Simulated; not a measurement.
**Sr2PdO3: further runs on the relaxed cell**

This session takes Sr2PdO3 and sets out to see how the gap depends on the functional and relax it again with other functionals.

Method: DFT PBE, scalar-relativistic, plane waves, PAW.

1 further run of the same task is left out (set aside as unsound or not needed).

## 1. The starting structure

It takes space group Immm (No. 71, orthorhombic). Conventional cell: a = 3.578 Å, b = 4.030 Å, c = 12.863 Å, α = 90.00°, β = 90.00°, γ = 90.00°. Around Sr (site symmetry mm2) lie 7 O at 2.48 to 2.70 Å. Pd (site symmetry mmm) has 4 O at 2.01 to 2.06 Å as nearest neighbours. O (site symmetry mmm) is surrounded by 2 Pd at 2.01 Å and 4 Sr at 2.60 Å. O (site symmetry mm2) is surrounded by 1 Pd at 2.06 Å and 5 Sr at 2.48 to 2.70 Å.

Coordinates:

```cif
data_structure
_symmetry_space_group_name_H-M 'Immm'
_symmetry_Int_Tables_number 71
_cell_length_a 3.5780
_cell_length_b 4.0295
_cell_length_c 12.8630
_cell_angle_alpha 90.000
_cell_angle_beta 90.000
_cell_angle_gamma 90.000
_cell_volume 185.45
loop_
_atom_site_label
_atom_site_type_symbol
_atom_site_symmetry_multiplicity
_atom_site_Wyckoff_symbol
_atom_site_fract_x
_atom_site_fract_y
_atom_site_fract_z
_atom_site_occupancy
Sr1 Sr 4 i 0.50000 0.50000 0.85296 1
Pd1 Pd 2 a 0.00000 0.00000 0.00000 1
O1 O 2 d 0.00000 0.50000 0.00000 1
O2 O 4 i 0.50000 0.50000 0.66051 1
```

This cell was relaxed beforehand with the same method: volume 15.45 Å³/atom, gap on the mesh 0.21 eV.

## 2. Level of theory: r2SCAN

input.yaml

```yaml
crystal:
  lattice:
    - [-1.7890117463, 2.0147517242, 6.4314914407]
    - [1.7890117463, -2.0147517242, 6.4314914407]
    - [1.7890117463, 2.0147517242, -6.4314914407]
  atoms:
    - { symbol: Sr, position: [0.3529553939, 0.3529553939, 0.0] }
    - { symbol: Sr, position: [0.6470446061, 0.6470446061, 0.0] }
    - { symbol: Pd, position: [0.0, 0.0, 0.0] }
    - { symbol: O, position: [0.5, 0.0, 0.5] }
    - { symbol: O, position: [0.1605145493, 0.1605145493, 0.0] }
    - { symbol: O, position: [0.8394854507, 0.8394854507, 0.0] }
basis:
  ecutwfc: 500
kpoints:
  mp_grid: { grid: [14, 14, 14] }
  band_path:
    path:
      - [[0.0, 0.0, 0.0], [0.5, 0.5, -0.5], [0.26934385, 0.73065615, -0.26934385]]
      - [[-0.26934385, 0.26934385, 0.26934385], [0.0, 0.0, 0.0], [0.27453351, -0.27453351, 0.27453351]]
      - [[0.72546649, 0.27453351, -0.27453351], [0.5, 0.5, -0.5]]
      - [[0.0, 0.0, 0.0], [0.0, 0.5, 0.0], [0.25, 0.25, 0.25], [0.5, 0.0, 0.0], [0.0, 0.0, 0.0], [0.0, 0.0, 0.5], [0.25, 0.25, 0.25]]
    npoints: 14
hamiltonian:
  xc: r2scan
scf:
  occupations: { method: gaussian, width: 0.01 }
  n_extra_bands: 15
output:
  forces: true
  stress: true
  eigenvalues: true
  populations: true
  dos: { projected: true, de: 0.02, nscf_kmesh: { grid: [21, 21, 21] } }
  bader: true
  write_density: true
  write_potential: true
  elf: true
  volumetric_format: npy
```

Run with:

```bash
$ dft run input.yaml --threads 1 --pin off --max-ram 2560MiB --backend cpu --events-out ev --progress --plain --runs-dir out
```

Output:

```text
Warning: RAYON_NUM_THREADS=1 ignored (pool sized by the plan → 1); use --threads N
basis.fft_grid_basis auto: the FFT boxes are laid along the combinations [[1, -1, 0], [0, 1, 0], [0, 1, 1]] of the cell's own vectors, 5.389, 6.973 and 3.578 Å long. The dense box has 40×54×27 points. Along the cell's own vectors, as sized, it would have 54×54×54, 2.70 times as many. Of the 8 symmetry operations that the crystal satisfies within crystal.symmetry.tolerance (time reversal apart; of a slab, those that keep its plane) the dense box along the cell's own vectors carries 8, and the one as laid loses 6 of those. basis.fft_grid_basis: typed keeps the cell's own vectors: state it where this run's energies or levels are differenced outside the engine with another run's, or held beside a run that keeps those vectors. Those combinations have planes normal to reciprocal vector 3, as the cell's own vectors have. Each planar average written beside output.write_density, output.write_potential has a row for each plane of the box: 27. The volumetric files lie along those combinations, not along the cell's own vectors: a cube or XSF file states them, and fields.json those of NumPy files.
scf.n_extra_bands = 15 over 28 filled bands (N_el = 56.0): the run solves 43 bands
Engine: dft, x86_64-unknown-linux-gnu
Pseudopotentials: kind: paw
Pseudopotential: Sr, paw, valence charge 10, recommended cutoff 500 eV (meta_gga), Sr.paw
Pseudopotential: Pd, paw, valence charge 18, recommended cutoff 500 eV (meta_gga), Pd.paw
Pseudopotential: O, paw, valence charge 6, recommended cutoff 500 eV (meta_gga), O.paw
Functional definition: r2SCAN
  parameter k0 = 0.174
  parameter k1 = 0.065
  parameter a1 = 4.9479
  exchange = r2scan_x(k0 = k0, k1 = k1, a1 = a1)
  correlation = r2scan_c
Crystal: 6 atoms, lattice volume = 92.727 Å³
Basis set: ecut = 500 eV, 2367 PW (Γ), FFT grids on a1−a2, a2, a2+a3, exchange–correlation on 160×216×108 points (64 copies of the dense FFT grid, shifted against one another)
Bands: 43, of which v1, the nominal top of the filled ones, is band 28 counted from 1 (27 counted from 0)
Symmetry: 8 space group operations
Space group: Immm (ITA 71), of the structure as read, at distance tolerance 4.5e-5 Å
k-points: 428 of 2744
Non-local potential: Sr, projectors of the file, l = 0: 3, l = 1: 2, l = 2: 2
Non-local potential: Pd, projectors of the file, l = 0: 2, l = 1: 2, l = 2: 2, l = 3: 1
Non-local potential: O, projectors of the file, l = 0: 2, l = 1: 2, l = 2: 1
PAW form: soft (Blöchl's): semilocal exchange-correlation on the pseudo side does not see the compensation charge
PAW frozen core: Sr, regenerated for the run's functional (the file was generated under x = pbe(κ = 0.804, μ = 0.2195149727645171), c = pbe(β = 0.06672455060314922))
PAW frozen core: Pd, regenerated for the run's functional (the file was generated under x = pbe(κ = 0.804, μ = 0.2195149727645171), c = pbe(β = 0.06672455060314922))
PAW frozen core: O, regenerated for the run's functional (the file was generated under x = pbe(κ = 0.804, μ = 0.2195149727645171), c = pbe(β = 0.06672455060314922))
PAW one-centre angular grid: Sr, 302 points (default); XC on 160 Gauss nodes
PAW one-centre angular grid: Pd, 590 points (default); XC on 160 Gauss nodes
PAW one-centre angular grid: O, 302 points (default); XC on 160 Gauss nodes
Initial density: superposition of atomic densities (neutral atoms: chi_scale 0, normalization atom), corrected by the library's trained network
Initial wavefunctions: pseudopotential atomic-orbital guess
Functional: x = r2scan, c = r2scan; τ floored in thin density (d = 2e-4 eV/Å³)
SCF iter   1: F=—  HF=-15807.447627 eV  |F-HF|=—  |Δ(HF+E_count)|=         —  Δρ=1.18e-2  dr2=1.02e-1  dr2_τ=2.37e-1  ethr=1.77e-3  ⟨swp⟩=8.3  Hψ=98996  notcnv=0  defer=804
preconditioner: auto → Resta (q_TF=auto, 2.508 Å⁻¹)  ε∞=3.4  [insulator: Δε(μ)=0.540 eV  Ē_g=16.485 eV  σ=0.010 eV  W_gap=1.00  n_scr=24 (ndim 8)  ℏωp=25.6 eV  f_vac=0.010  D(μ)=0.00/eV (n_scr^D=0)  ε∞_Penn≈3.4]
SCF iter   2: F=—  HF=-15807.618186 eV  |F-HF|=—  |Δ(HF+E_count)|=   1.71e-1  Δρ=6.01e-3  dr2=1.10e-2  dr2_τ=4.05e-3  ethr=1.82e-4  ⟨swp⟩=2.7  Hψ=34440  notcnv=0  defer=4034
SCF iter   3: F=—  HF=-15807.618189 eV  |F-HF|=—  |Δ(HF+E_count)|=   3.07e-6  Δρ=2.62e-3  dr2=3.28e-3  dr2_τ=3.09e-4  ethr=1.96e-5  ⟨swp⟩=2.9  Hψ=25489  notcnv=0  defer=4034
SCF iter   4: F=—  HF=-15807.618045 eV  |F-HF|=—  |Δ(HF+E_count)|=   1.43e-4  Δρ=7.13e-4  dr2=4.06e-4  dr2_τ=4.96e-5  ethr=5.86e-6  ⟨swp⟩=2.5  Hψ=25541  notcnv=0  defer=4034
SCF iter   5: F=—  HF=-15807.617999 eV  |F-HF|=—  |Δ(HF+E_count)|=   4.66e-5  Δρ=2.34e-4  dr2=3.34e-5  dr2_τ=4.74e-6  ethr=7.24e-7  ⟨swp⟩=2.0  Hψ=20279  notcnv=0  defer=4034
SCF iter   6: F=—  HF=-15807.618010 eV  |F-HF|=—  |Δ(HF+E_count)|=   1.16e-5  Δρ=7.18e-5  dr2=3.98e-6  dr2_τ=5.87e-7  ethr=5.97e-8  ⟨swp⟩=2.9  Hψ=24203  notcnv=0  defer=4034
SCF iter   7: F=—  HF=-15807.618011 eV  |F-HF|=—  |Δ(HF+E_count)|=   5.35e-7  Δρ=2.80e-5  dr2=6.47e-7  dr2_τ=8.04e-8  ethr=7.11e-9  ⟨swp⟩=2.0  Hψ=23164  notcnv=0  defer=4034
SCF iter   8: F=-15807.618011 eV  HF=-15807.618011 eV  |F-HF|=1.44e-9  |Δ(HF+E_count)|=   1.35e-8  Δρ=7.46e-6  dr2=3.44e-8  dr2_τ=4.12e-9  ethr=1.79e-10  ⟨swp⟩=14.9  Hψ=155153  notcnv=0
SCF 1 converged in 8 iterations: F = -15807.618011 eV  dr2 = 3.44e-8
NSCF: frozen V_eff on 158 k-points
NSCF: frozen V_eff on 1331 k-points
SCF converged after 8 iterations
Free energy (F): -15807.618011 eV
Harris-Foulkes:  -15807.618011 eV  (|F-HF|=1.44e-9)
Internal energy: -15807.618011 eV  (E = F + TS)
E sigma→0 (E₀):  -15807.618011 eV
Fermi energy:    10.213218 eV
--- Per-component energies (eV) ---
  E_band       = -434.540077
  E_kinetic    = 1534.400272
  E_local      = -5133.166616  (includes V_loc(G=0)·N_el)
  E_nonlocal   = 762.692701
  E_hartree    = 1895.932188
  E_xc         = -710.096186
  E_vxc        = -908.137508  (∫ρ·V_xc dr)
  E_paw        = -9681.384303  (= ΣΔE_a)
  E_vpaw       = -538.564633  (= ΣTr[D̂ρ^β])
  E_aug_tail   = 0.003074  (compensation charges beyond the density's cutoff)
  E_vtau       = 56.373928  (kinetic-family band-sum trace: ∫τ·v_τ [+ j·A + Jᵃ·Aᵃ] dr)
  E_ewald      = -4475.159158
  E_core_change = -0.839982  (= ΣΔE_core)
  E_smearing   = -0.000000  (= −TS)
  E_closure    = -0.000000  (closes the sum)
  Σ components = -15807.618011   (vs F -15807.618011, Δ=0.00e0)
--- Forces (eV/Å), atoms counted from 1 ---
  atom   1  Sr     0.00000000    -0.00000000     0.03085163
  atom   2  Sr     0.00000000     0.00000000    -0.03085163
  atom   3  Pd     0.00000000    -0.00000000     0.00000000
  atom   4  O      0.00000000     0.00000000     0.00000000
  atom   5  O      0.00000000    -0.00000000    -0.13876776
  atom   6  O      0.00000000     0.00000000     0.13876776
  max |Σ_I F_I| component: 2.78e-17 eV/Å
--- Stress (GPa, compression-positive) ---
       -2.344450      -0.000000       0.000000
       -0.000000      -2.937987      -0.000000
        0.000000      -0.000000      -2.807061
  P = ⅓ Tr σ = -2.6965 GPa (-26.965 kbar)
--- Band table (eV; the first three rows and the last of 428) ---
  k-point 0: bands = ["-76.7950", "-41.9261", "-41.8608", "-41.2399", "-24.6426", "-24.5652", "-9.2838", "-8.1417", "-7.8224", "-6.0839", "-5.9361", "-5.8671", "-5.7894", "-5.7000", "-5.6554", "5.3299", "6.2536", "6.4395", "6.4798", "6.8882", "7.1404", "7.2240", "7.7049", "8.1750", "8.4309", "8.4520", "8.9548", "9.4084", "10.4852", "13.3444", "13.9889", "14.6273", "16.4467", "16.6479", "16.8307", "17.4877", "17.7206", "18.0648", "18.7965", "19.1038", "20.0292", "21.3256", "24.1523"]
  k-point 1: bands = ["-76.7950", "-41.9263", "-41.8608", "-41.2403", "-24.6376", "-24.5634", "-9.2592", "-8.1855", "-7.8783", "-6.0582", "-5.9381", "-5.8672", "-5.7623", "-5.6755", "-5.6422", "5.3158", "6.0083", "6.0453", "6.7968", "6.8555", "6.8697", "7.3214", "7.9119", "8.2021", "8.2738", "8.4177", "8.9355", "9.3684", "10.7371", "13.5166", "14.1749", "14.8194", "16.5909", "16.7017", "16.9090", "17.3902", "17.8071", "18.1986", "18.9244", "19.1432", "20.0723", "21.4501", "23.2496"]
  k-point 2: bands = ["-76.7950", "-41.9269", "-41.8606", "-41.2416", "-24.6237", "-24.5585", "-9.1920", "-8.2745", "-7.9923", "-6.0677", "-5.9793", "-5.8559", "-5.6830", "-5.6191", "-5.5933", "5.2367", "5.4876", "5.6538", "6.4874", "6.6727", "7.0966", "7.4527", "7.7928", "8.2470", "8.3466", "8.4400", "8.9503", "9.2813", "11.2954", "13.9395", "14.6733", "15.3101", "16.6262", "16.9386", "17.1274", "17.2776", "18.0791", "18.4506", "19.0726", "19.2872", "20.4736", "21.7230", "22.2927"]
  k-point 427: bands = ["-76.7950", "-41.9261", "-41.8608", "-41.2399", "-24.6248", "-24.5832", "-9.3289", "-7.9918", "-7.8736", "-6.1008", "-5.9180", "-5.9037", "-5.8945", "-5.7510", "-5.5238", "5.4531", "6.2862", "6.4149", "6.7981", "6.8749", "7.1434", "7.1507", "7.5051", "7.7055", "8.1459", "8.2547", "9.3191", "9.6403", "10.5096", "13.6077", "14.5963", "15.1587", "15.6361", "15.9242", "16.4985", "17.9634", "18.0928", "18.9101", "19.0596", "19.2855", "19.3857", "21.5063", "22.1670"]
--- Löwdin populations: 6 sites ---
  site symbol       q [e]
     0     Sr      8.3714
     1     Sr      8.3714
     2     Pd     16.7893
     3      O      7.1949
     4      O      7.2352
     5      O      7.2352
  spilling = 0.014334 (of n_electrons = 56.000000)
--- Bader charges: 6 sites ---
  site symbol  charge [e]  shift [e]
     0     Sr      1.5712     0.0001
     1     Sr      1.5712     0.0001
     2     Pd      0.7171     0.0015
     3      O     -1.2211     0.0014
     4      O     -1.3192     0.0000
     5      O     -1.3192     0.0000
  estimated error of the sums over rays = 3.5e-4 e
```

Wall time 6.9 min (1 thread of Intel Xeon 6975P-C (Granite Rapids), shared host); peak memory 2.1 GiB.

Site by site:

```
atom  Löwdin electrons  Bader charge (e)  Bader volume (Å³)
 Sr1              8.37             +1.57               16.6
 Sr2              8.37             +1.57               16.6
 Pd3             16.79             +0.72               16.8
  O4              7.19             -1.22               11.8
  O5              7.24             -1.32               15.5
  O6              7.24             -1.32               15.5
```

The Löwdin counts miss 0.80 of the 56 electrons, which the atomic orbitals do not span, so they are no charges.

From bands.tsv, the levels nearest the gap at the path's corners, in eV from the valence-band top:

```
point  band 25  band 26  band 27  band 28  band 29  band 30  band 31  band 32
    Γ    -1.51    -1.49    -0.99    -0.53     0.54     3.40     4.05     4.69
    X    -1.80    -1.69    -0.62    -0.30     0.57     3.67     4.66     5.22
   F2    -1.86    -1.21    -1.04    -0.95     0.94     4.43     6.23     6.52
   Σ0    -1.86    -1.21    -1.04    -0.95     0.94     4.43     6.23     6.52
    Γ    -1.51    -1.49    -0.99    -0.53     0.54     3.40     4.05     4.69
   Y0    -1.63    -0.55    -0.39    -0.04     3.03     5.46     6.17     6.21
   U0    -1.63    -0.55    -0.39    -0.04     3.03     5.46     6.17     6.21
    X    -1.80    -1.69    -0.62    -0.30     0.57     3.67     4.66     5.22
    Γ    -1.51    -1.49    -0.99    -0.53     0.54     3.40     4.05     4.69
    R    -1.74    -1.20    -1.05    -0.98     0.93     4.40     6.35     6.46
    W    -0.80    -0.60    -0.15    -0.05     2.55     3.26     5.31     6.66
    S    -1.66    -0.57    -0.36     0.00     3.09     5.56     6.08     6.11
    Γ    -1.51    -1.49    -0.99    -0.53     0.54     3.40     4.05     4.69
    T    -0.73    -0.60    -0.16    -0.04     2.50     3.26     5.78     6.02
    W    -0.80    -0.60    -0.15    -0.05     2.55     3.26     5.31     6.66
```

Highest filled and lowest empty level along the path:

```
distance (1/Å)  highest filled (eV)  lowest empty (eV)
          0.00                -0.53               0.54
          0.14                -0.48               0.56
          0.28                -0.38               0.57
          0.42                -0.31               0.57
          0.60                -0.34               0.58
          0.84                -0.57               0.66
          1.07                -0.81               0.81
          1.30                -0.95               0.94
          1.50                -0.97               0.88
          1.77                -0.84               0.68
          2.04                -0.62               0.57
          2.31                -0.53               0.62
          2.55                -0.56               1.75
          2.79                -0.31               2.65
          3.04                -0.01               3.02
          3.20                -0.20               2.97
          3.40                -0.43               2.40
          3.60                -0.34               1.29
          3.80                -0.30               0.57
          4.00                -0.60               0.57
          4.26                -0.79               0.67
          4.52                -0.94               0.85
          4.77                -0.98               0.97
          4.99                -0.75               1.79
          5.22                -0.32               2.78
          5.44                -0.06               2.58
          5.68                -0.08               2.95
          5.93                -0.08               3.12
          6.18                -0.02               3.09
          6.43                -0.02               3.07
          6.66                -0.43               2.62
          6.90                -0.54               1.64
          7.13                -0.53               0.61
          7.44                -0.61               1.06
          7.78                -0.70               2.23
          8.11                -0.19               2.99
          8.38                -0.04               2.50
          8.45                -0.04               2.51
          8.52                -0.05               2.54
          8.59                -0.05               2.55
```

Counts of states by energy window (eV from the valence-band top), total and by projection:

```csv
from,to,total,Pd 4d,O 2p
-6,-5,0.84,0.30,0.49
-5,-4,4.92,1.79,2.81
-4,-3,3.89,1.53,2.16
-3,-2,6.03,1.23,4.28
-2,-1,4.35,1.00,3.10
-1,0,5.21,2.46,2.48
0,1,0.33,0.18,0.10
1,2,0.54,0.28,0.19
2,3,0.90,0.36,0.34
3,4,0.85,0.18,0.20
4,5,1.42,0.05,0.12
5,6,2.61,0.03,0.16
```

Below -6 eV lie 31 or so more states.

The maps below are laid out on this run's own conventional cell (a, b, c = 3.578, 4.030, 12.863 Å).

Density in a lattice plane of the grid's cell (edges 3.58 and 12.86 Å, at 0.000 of the third edge), which holds Sr and Pd and O.

Ten even steps from '0' (0.02 e/Å³) to '9' (13.75 e/Å³):
```
200000
000000
410001
200000
000000
100000
010001
100000
000100
001510
000100
100000
010001
100000
000000
200000
410001
000000
200000
940004
```
Columns run along the first of these edges and rows up along the second, over one cell in 6 and 20 even steps from the bottom left corner. Atoms in the plane (fractional): Sr at (0.00, 0.35), Sr at (0.00, 0.65), Pd at (0.00, 0.00), O at (0.50, 0.50), O at (0.00, 0.16), O at (0.00, 0.84).

ELF in the same plane.

Values, 12 rows by 6 columns:
```
0.28 0.19 0.12 0.04 0.12 0.19
0.32 0.85 0.48 0.03 0.48 0.85
0.07 0.06 0.04 0.02 0.04 0.06
0.23 0.87 0.33 0.01 0.33 0.87
0.86 0.56 0.12 0.55 0.13 0.55
0.02 0.41 0.85 0.21 0.85 0.41
0.86 0.55 0.13 0.55 0.12 0.56
0.23 0.87 0.33 0.01 0.33 0.87
0.07 0.06 0.04 0.02 0.04 0.06
0.32 0.85 0.48 0.03 0.48 0.85
0.28 0.19 0.12 0.04 0.12 0.19
0.20 0.50 0.29 0.11 0.29 0.50
```
Columns run along the first of these edges and rows up along the second, over one cell in 6 and 12 even steps from the bottom left corner. Atoms in the plane (fractional): Sr at (0.00, 0.35), Sr at (0.00, 0.65), Pd at (0.00, 0.00), O at (0.50, 0.50), O at (0.00, 0.16), O at (0.00, 0.84).

Both are smooth fields of the valence electrons: close to the nuclei they are not physical.

Outside the cores ELF peaks at 0.86 in the shell around O, 0.6 Å from O; 0.85 beside O, off the lines to its neighbours, 0.6 Å from O.

## 3. Band edges anywhere in the zone (r2SCAN)

input.yaml

```yaml
crystal:
  lattice:
    - [-1.7890117463, 2.0147517242, 6.4314914407]
    - [1.7890117463, -2.0147517242, 6.4314914407]
    - [1.7890117463, 2.0147517242, -6.4314914407]
  atoms:
    - { symbol: Sr, position: [0.3529553939, 0.3529553939, 0.0] }
    - { symbol: Sr, position: [0.6470446061, 0.6470446061, 0.0] }
    - { symbol: Pd, position: [0.0, 0.0, 0.0] }
    - { symbol: O, position: [0.5, 0.0, 0.5] }
    - { symbol: O, position: [0.1605145493, 0.1605145493, 0.0] }
    - { symbol: O, position: [0.8394854507, 0.8394854507, 0.0] }
basis:
  ecutwfc: 500
kpoints:
  mp_grid: { grid: [14, 14, 14] }
  band_path: { path: [VBM, CBM], npoints: 2 }
hamiltonian:
  xc: r2scan
scf:
  occupations: { method: gaussian, width: 0.01 }
output:
  forces: false
  stress: false
  eigenvalues: true
checkpoint:
  read: start.run
  write: ck
  compress: false
  write_wavefunctions: false
  write_every: 100000
```

Run with:

```bash
$ dft run input.yaml --threads 1 --pin off --max-ram 2560MiB --backend cpu --events-out ev --progress --plain --runs-dir out
```

Output (excerpt; [...] marks lines left out):

```text
Warning: checkpoint.read: basis.fft_grid_basis: the saved state records [[1, -1, 0], [0, 1, 0], [0, 1, 1]]; without it this run's FFT boxes would lie on [[1, 0, 1], [0, 1, 1], [0, 0, 1]]; this run lays them on the saved basis, on which the saved density and orbitals are stored
Warning: RAYON_NUM_THREADS=1 ignored (pool sized by the plan → 1); use --threads N
[...]
[... 3 set-up lines as earlier in the session ...]
[...]
NSCF: frozen V_eff on 46 k-points
NSCF: frozen V_eff on 46 k-points
NSCF: frozen V_eff on 46 k-points
NSCF: frozen V_eff on 46 k-points
NSCF: frozen V_eff on 46 k-points
NSCF: frozen V_eff on 31 k-points
NSCF: frozen V_eff on 18 k-points
NSCF: frozen V_eff on 13 k-points
NSCF: frozen V_eff on 9 k-points
NSCF: frozen V_eff on 9 k-points
NSCF: frozen V_eff on 4 k-points
NSCF: frozen V_eff on 3 k-points
SCF converged after 3 iterations
Free energy (F): -15807.618011 eV
[...]
E sigma→0 (E₀):  -15807.618011 eV
Fermi energy:    10.213249 eV
[...]
--- Band table (eV; the first three rows and the last of 428) ---
[...]
```

Run time: 1.8 min. Hardware: 1 thread of Intel Xeon 6975P-C (Granite Rapids), shared host; peak memory 1.4 GiB.

start.run is the saved state of the run that this one goes on from.

(Continued in part 2 of 4.)
